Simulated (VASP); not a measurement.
# GaAs (P6_3mc) in VASP: phonons with LDA

Aim: the phonons of GaAs with LDA.

Program: VASP 6.6.1. These are calculated values, not measurements. Logs are shortened: lines on timing, memory, paths and dates and some standing lists are left out, and cuts for length are marked.

**1. The crystal as given**

The structure is hexagonal, space group P6_3mc (No. 186). Conventional cell: a = 3.994 Å, b = 3.994 Å, c = 6.586 Å, α = 90.00°, β = 90.00°, γ = 120.00°. Around Ga (site symmetry 3m) lie 4 As at 2.45 to 2.46 Å. As (site symmetry 3m) has 4 Ga at 2.45 to 2.46 Å as nearest neighbours.

Measurements of this composition are mostly on another form, of space group No. 216.

**2. Phonons, LDA**

Contents of POSCAR:

```
GaAs
1.0
    3.9935904400      0.0000000000      0.0000000000
   -1.9967952200      3.4585507800      0.0000000000
    0.0000000000      0.0000000000      6.5861091900
Ga As
2 2
Direct
    0.3333333300      0.6666666700      0.9999841000
    0.6666666700      0.3333333300      0.4999841000
    0.3333333300      0.6666666700      0.3740159000
    0.6666666700      0.3333333300      0.8740159000
```

Contents of INCAR.step1:

```
PREC = Accurate
ENCUT = 600
EDIFF = 1E-8
ISMEAR = 0
SIGMA = 0.02
LREAL = False
LASPH = True
NELM = 60
ALGO = Normal
ISIF = 3
LWAVE = False
LCHARG = False
GGA = CA
IBRION = 2
NSW = 40
EDIFFG = -0.002
```

Contents of INCAR.step2:

```
PREC = Accurate
ENCUT = 600
EDIFF = 1E-8
ISMEAR = 0
SIGMA = 0.02
LREAL = False
LASPH = True
NELM = 60
ALGO = Normal
ISIF = 2
LWAVE = False
LCHARG = False
GGA = CA
IBRION = 6
NFREE = 2
POTIM = 0.015
NSW = 1
```

Contents of KPOINTS:

```
Automatic mesh
0
Gamma
  9 9 5
```

Potentials or basis: VASP PAW LDA potentials, release 64 (Ga_d, As).

Command:

```bash
cat potpaw_LDA.64/Ga_d/POTCAR potpaw_LDA.64/As/POTCAR > POTCAR
cp INCAR.step1 INCAR
mpirun -np 1 vasp_std > vasp.out
cp CONTCAR POSCAR
cp INCAR.step2 INCAR
mpirun -np 1 vasp_std > vasp.out
```

OUTCAR:

```text
PREC = Accurate
   ENCUT = 600
   EDIFF = 1E-8
   ISMEAR = 0
   LREAL = False
   LASPH = True
   NELM = 60
   ISIF = 2
   GGA = CA
   IBRION = 6
   NFREE = 2
   POTIM = 0.015
   NSW = 1

 ion  position               nearest neighbor table
   1  0.333  0.667  0.000-   4 2.43   4 2.43   4 2.43   3 2.44
   2  0.667  0.333  0.500-   3 2.43   3 2.43   3 2.43   4 2.44
   3  0.333  0.667  0.374-   2 2.43   2 2.43   2 2.43   1 2.44
   4  0.667  0.333  0.874-   1 2.43   1 2.43   1 2.43   2 2.44

  LATTYP: Found a hexagonal cell.
 ALAT       =     3.9534979493
 C/A-ratio  =     1.6489789067

  Lattice vectors:

 A1 = (   3.9534979493,   0.0000000000,   0.0000000000)
 A2 = (  -1.9767489747,   3.4238296644,   0.0000000000)
 A3 = (   0.0000000000,   0.0000000000,   6.5192347260)

Analysis of symmetry for initial positions (statically):
=====================================================================
 Subroutine PRICEL returns:
 Original cell was already a primitive cell.

 Routine SETGRP: Setting up the symmetry group for a
 hexagonal supercell.

 Subroutine GETGRP returns: Found 12 space group operations
 (whereof  6 operations were pure point group operations)
 out of a pool of 24 trial point group operations.

The static configuration has the point symmetry C_3v.
 The point group associated with its full space group is C_6v.

Analysis of symmetry for dynamics (positions and initial velocities):
=====================================================================
 Subroutine PRICEL returns:
 Original cell was already a primitive cell.

 Routine SETGRP: Setting up the symmetry group for a
 hexagonal supercell.

 Subroutine GETGRP returns: Found 12 space group operations
 (whereof  6 operations were pure point group operations)
 out of a pool of 24 trial point group operations.

The dynamic configuration has the point symmetry C_3v.
 The point group associated with its full space group is C_6v.

 Subroutine INISYM returns: Found 12 space group operations
 (whereof  6 operations are pure point group operations),
 and found     1 'primitive' translations

----------------------------------------------------------------------------------------

                                     Primitive cell

  volume of cell :      88.2450

  direct lattice vectors                    reciprocal lattice vectors
     3.953497949  0.000000000  0.000000000     0.252940564  0.146035302  0.000000000
    -1.976748975  3.423829664  0.000000000     0.000000000  0.292070605  0.000000000
     0.000000000  0.000000000  6.519234726     0.000000000  0.000000000  0.153392237

  length of vectors
     3.953497949  3.953497955  6.519234726     0.292070605  0.292070605  0.153392237

  position of ions in fractional coordinates (direct lattice)
     0.333333330  0.666666670  0.000047652
     0.666666670  0.333333330  0.500047652
     0.333333330  0.666666670  0.373952348
     0.666666670  0.333333330  0.873952348

  ion indices of the primitive-cell ions
   primitive index   ion index
                 1           1
                 2           2
                 3           3
                 4           4

----------------------------------------------------------------------------------------

 KPOINTS: Automatic mesh

Automatic generation of k-mesh.
 Grid dimensions read from file:
 generate k-points for:    9    9    5

 Generating k-lattice:

  Cartesian coordinates                     Fractional coordinates (reciprocal lattice)
     0.028104507  0.016226145  0.000000000     0.111111111  0.000000000  0.000000000
     0.000000000  0.032452289  0.000000000     0.000000000  0.111111111  0.000000000
     0.000000000  0.000000000  0.030678447     0.000000000  0.000000000  0.200000000

  Length of vectors
     0.032452289  0.032452289  0.030678447

  Shift w.r.t. Gamma in fractional coordinates (k-lattice)
     0.000000000  0.000000000  0.000000000

 Subroutine IBZKPT returns following result:
 ===========================================

 Found     36 irreducible k-points:

 Following reciprocal coordinates:
            Coordinates               Weight
  0.000000  0.000000  0.000000      1.000000
  0.111111  0.000000  0.000000      6.000000
  0.222222 -0.000000  0.000000      6.000000
  0.333333 -0.000000  0.000000      6.000000
  0.444444 -0.000000  0.000000      6.000000
  0.111111  0.111111  0.000000      6.000000
[... 16 lines left out ...]
  0.333333  0.222222  0.200000     24.000000
  0.333333  0.333333  0.200000      4.000000
 [... further k-points ...]
   k-points           NKPTS =     36   k-points in BZ     NKDIM =     36   number of bands    NBANDS=     22
   number of dos      NEDOS =    301   number of ions     NIONS =      4
   total plane-waves  NPLWV =  55296
   dimension x,y,z NGX =    32 NGY =   32 NGZ =   54
   dimension x,y,z NGXF=    64 NGYF=   64 NGZF=  108
   ions per type =               2   2
   NGX,Y,Z   is equivalent  to a cutoff of  13.46, 13.46, 13.77 a.u.
   NGXF,Y,Z  is equivalent  to a cutoff of  26.91, 26.91, 27.54 a.u.
 SYSTEM =  unknown system
   PREC   = accura    normal or accurate (medium, high low for compatibility)
   ISTART =      0    job   : 0-new  1-cont  2-samecut
   ICHARG =      2    charge: 1-file 2-atom 10-const
   ISPIN  =      1    spin polarized calculation?
   LNONCOLLINEAR =      F non collinear calculations
   LSORBIT =      F    spin-orbit coupling
   LASPH  =      T    aspherical Exc in radial PAW
   ENCUT  =  600.0 eV  44.10 Ry    6.64 a.u.   7.90  7.90 13.02*2*pi/ulx,y,z
   NELM   =     60;   NELMIN=  2; NELMDL=  0     # of ELM steps
   EDIFF  = 0.1E-07   stopping-criterion for ELM
   LREAL  =      F    real-space projection
   EDIFFG = 0.1E-06   stopping-criterion for IOM
   NSW    =     85    number of steps for IOM
   IBRION =      6    ionic relax: 0-MD 1-quasi-New 2-CG
   NFREE  =      2    steps in history (QN), initial steepest desc. (CG)
   ISIF   =      2    stress and relaxation
   ISYM   =      2    0-nonsym 1-usesym 2-fastsym
   POTIM  = 0.0150    time-step for ionic-motion
   TEBEG  =    0.0;   TEEND  =   0.0 temperature during run
   PSTRESS=    0.0 pullay stress
   NELECT =      36.0000    total number of electrons
   NUPDOWN=      -1.0000    fix difference up-down
   EMIN   =  10.00;   EMAX   =-10.00  energy-range for DOS
   EFERMI =   0.00;   METHOD = LEGACY
   ISMEAR =     0;   SIGMA  =   0.02  broadening in eV -4-tet -1-fermi 0-gaus
   EFERMI_NEDOS =   21; number of points for ismear=-14 and -15
   IALGO  =     38    algorithm
   IMIX   =      4    mixing-type and parameters
     AMIX     =   0.40;   BMIX     =  1.00
     AMIX_MAG =   1.60;   BMIX_MAG =  1.00
  volume/ion in A,a.u.               =      22.06       148.88
  Fermi-wavevector in a.u.,A,eV,Ry     =   1.214168  2.294445 20.057773  1.474205
  Thomas-Fermi vector in A             =   2.349597
   LORBIT       =      0    0 simple, 1 ext, 2 COOP (PROOUT), +10 PAW based schemes
   GGA     = CA    functional components
   LHFCALC =     F    Hartree Fock is set to
   AEXX    =    0.0000 exact exchange contribution
   IVDW    =     0    specifies the selected vdW correction
   LEPSILON=     F    determine dielectric tensor
   LRPA    =     F    only Hartree local field effects (RPA)
 finite differences with symmetry
 non-spin polarized calculation
 Gauss-broadening in eV      SIGMA  =   0.02
  energy-cutoff  :      600.00
  volume of cell :       88.25
 maximum number of plane-waves:      2985
 NGX is ok and might be reduce to    32
   NGX = 15   NGY = 15   NGZ = 27

--------------------------------------- Ionic step        1  -------------------------------------------

 number of electron      36.0000001 magnetization

 Free energy of the ion-electron system (eV)
  ---------------------------------------------------
  ext. energy  EPLUGINS =         0.00000000
  ---------------------------------------------------
  free energy    TOTEN  =       -19.23662679 eV

  energy without entropy =      -19.23662679  energy(sigma->0) =      -19.23662679

------------------------ aborting loop because EDIFF is reached ----------------------------------------

  FORCE on cell =-STRESS in cart. coord.  units (eV):
  Direction    XX          YY          ZZ          XY          YZ          ZX
  --------------------------------------------------------------------------------------
  -------------------------------------------------------------------------------------
  Total       -0.0095020     -0.0095020     -0.0009252      0.0000000      0.0000000      0.0000000
  in kB       -0.1725184     -0.1725184     -0.0167984      0.0000000      0.0000000      0.0000000
  external PRESSURE =      -0.1206117 kB  Pullay stress =       0.0000000 kB
[... 289 lines left out ...]
  energy  without entropy=      -19.2353155837  energy(sigma->0) =      -19.23531558

--------------------------------------- Ionic step        9  -------------------------------------------

 number of electron      36.0000001 magnetization

 Free energy of the ion-electron system (eV)
  ---------------------------------------------------
  ext. energy  EPLUGINS =         0.00000000
  ---------------------------------------------------
  free energy    TOTEN  =       -19.23532446 eV

  energy without entropy =      -19.23532446  energy(sigma->0) =      -19.23532446

 E-fermi :   4.2625     XC(G=0): -10.0127

 val. band max:        4.1450183145   @ k =   0.0000   0.0000   0.0000
 cond. band min:       4.6438214096   @ k =   0.0000   0.0000   0.0000
 fundamental gap:      0.4988030951
 Fermi energy:         4.2625029079

 k-point     1 :       0.0000    0.0000    0.0000
  band No.  band energies     occupation
      1     -11.0375      2.00000
      2     -10.9521      2.00000
      3     -10.9521      2.00000
      4     -10.9504      2.00000
      5     -10.9278      2.00000
      6     -10.9278      2.00000
[... 574 lines left out ...]
      6     -10.9056      2.00000
[... 14 lines left out ...]
     21       7.7936      0.00000
     22      10.2762      0.00000

 [... further k-points ...]

------------------------ aborting loop because EDIFF is reached ----------------------------------------

  FORCE on cell =-STRESS in cart. coord.  units (eV):
  Direction    XX          YY          ZZ          XY          YZ          ZX
  --------------------------------------------------------------------------------------
  -------------------------------------------------------------------------------------
  Total       -0.0732652     -0.0732652      0.1306565      0.0000000      0.0000000      0.0000000
  in kB       -1.3302038     -1.3302039      2.3722006      0.0000000      0.0000000      0.0000000
  external PRESSURE =      -0.0960690 kB  Pullay stress =       0.0000000 kB
[... 19 lines left out ...]
  FREE ENERGIE OF THE ION-ELECTRON SYSTEM (eV)
  ---------------------------------------------------
  free  energy   TOTEN  =       -19.2353244564 eV

  energy  without entropy=      -19.2353244564  energy(sigma->0) =      -19.23532446

 INTERNAL STRAIN TENSORS FROM DISPLACED ATOMS
 ============================================

 INTERNAL STRAIN TENSOR FOR ION    1 for displacements in x,y,z  (eV/Angst):
          X           Y           Z          XY          YZ          ZX
  --------------------------------------------------------------------------------
  x     0.00000     0.00000    -0.00000    -6.23122     0.00000    -5.10394
  y    -6.23122     6.23122     0.00000    -0.00000    -5.10394     0.00000
  z    -4.58246    -4.58246     8.14597    -0.00000     0.00000     0.00000

 INTERNAL STRAIN TENSOR FOR ION    4 for displacements in x,y,z  (eV/Angst):
          X           Y           Z          XY          YZ          ZX
  --------------------------------------------------------------------------------
  x     0.00000     0.00000     0.00000     7.33219    -0.00000     5.10832
  y     7.33219    -7.33219     0.00000     0.00000     5.10832     0.00000
  z     4.60117     4.60117    -8.12285     0.00000     0.00000     0.00000

 Eigenvectors and eigenvalues of the dynamical matrix
 ----------------------------------------------------

   1 f  =    8.093177 THz    50.850933 2PiTHz  269.959341 cm-1    33.470677 meV
             X         Y         Z           dx          dy          dz
     -0.000000  2.282553  0.000311     0.000000    0.508815   -0.000000
      1.976749  1.141277  3.259928     0.000000    0.508815   -0.000000
     -0.000000  2.282553  2.437883    -0.000000   -0.491026    0.000000
      1.976749  1.141277  5.697500    -0.000000   -0.491026    0.000000

   2 f  =    8.093177 THz    50.850933 2PiTHz  269.959340 cm-1    33.470677 meV
             X         Y         Z           dx          dy          dz
     -0.000000  2.282553  0.000311     0.508815   -0.000000    0.000000
      1.976749  1.141277  3.259928     0.508815   -0.000000    0.000000
     -0.000000  2.282553  2.437883    -0.491026    0.000000   -0.000000
      1.976749  1.141277  5.697500    -0.491026    0.000000   -0.000000
[... 64 lines left out ...]
  12 f/i=    0.003453 THz     0.021697 2PiTHz    0.115186 cm-1     0.014281 meV
             X         Y         Z           dx          dy          dz
     -0.000000  2.282553  0.000311     0.000000   -0.000000    0.490713
      1.976749  1.141277  3.259928     0.000000   -0.000000    0.490713
     -0.000000  2.282553  2.437883     0.000000   -0.000000    0.509117
      1.976749  1.141277  5.697500     0.000000   -0.000000    0.509117

 ELASTIC MODULI CONTR FROM IONIC RELAXATION (kBar)
 Direction    XX          YY          ZZ          XY          YZ          ZX
 --------------------------------------------------------------------------------
 XX        -283.0923    122.6630    142.1006      0.0000      0.0000     -0.0000
 YY         122.6630   -283.0923    142.1006     -0.0000     -0.0000     -0.0000
 ZZ         142.1006    142.1006   -251.7319      0.0000     -0.0000      0.0000
 XY           0.0000     -0.0000      0.0000   -202.8776     -0.0000      0.0000
 YZ           0.0000     -0.0000     -0.0000     -0.0000    -97.8160     -0.0000
 ZX          -0.0000     -0.0000      0.0000      0.0000     -0.0000    -97.8160
 --------------------------------------------------------------------------------
```

It took 26 min on 1 thread of Intel Xeon Platinum 8259CL at 2.50GHz (Skylake/Cascade Lake), shared host; peak memory 0.76 GiB.

Results:

* Relaxed volume: 22.06 Å³/atom
* Relaxed cell: a = 3.953 Å, b = 3.953 Å, c = 6.519 Å, α = 90.00°, β = 90.00°, γ = 120.00°
* Space group after relaxing (to 0.05 Å): P6_3mc (No. 186)
* Highest phonon frequency at Γ, LO-TO splitting left out: 270 cm⁻¹

Step by step:
```tsv
step	energy change (eV)	largest force (eV/Å)	pressure (GPa)	volume (Å³)
1	0.0000	0.0006	-2.11	90.97
2	-0.0148	0.0126	1.01	87.08
3	-0.0184	0.0083	-0.01	88.24
4	-0.0184	0.0085	0.05	88.19
5	-0.0184	0.0007	-0.03	88.28
6	-0.0184	0.0035	0.00	88.25
7	-0.0184	0.0028	-0.02	88.25
8	-0.0184	0.0033	-0.01	88.25
9	-0.0184	0.0011	0.00	88.25
```

Final structure:
```cif
data_structure
_symmetry_space_group_name_H-M 'P 1'
_symmetry_Int_Tables_number 1
_cell_length_a 3.9535
_cell_length_b 3.9535
_cell_length_c 6.5192
_cell_angle_alpha 90.000
_cell_angle_beta 90.000
_cell_angle_gamma 120.000
_cell_volume 88.25
loop_
_atom_site_label
_atom_site_type_symbol
_atom_site_fract_x
_atom_site_fract_y
_atom_site_fract_z
_atom_site_occupancy
Ga1 Ga 0.33333 0.66667 0.00005 1
Ga2 Ga 0.66667 0.33333 0.50005 1
As1 As 0.33333 0.66667 0.37395 1
As2 As 0.66667 0.33333 0.87395 1
```

Phonon frequencies in cm⁻¹ (negative: imaginary):
```csv
q point,frequencies
"(0.000, 0.000, 0.000)",0 0 0 55 55 207 239 259 259 268 270 270
```
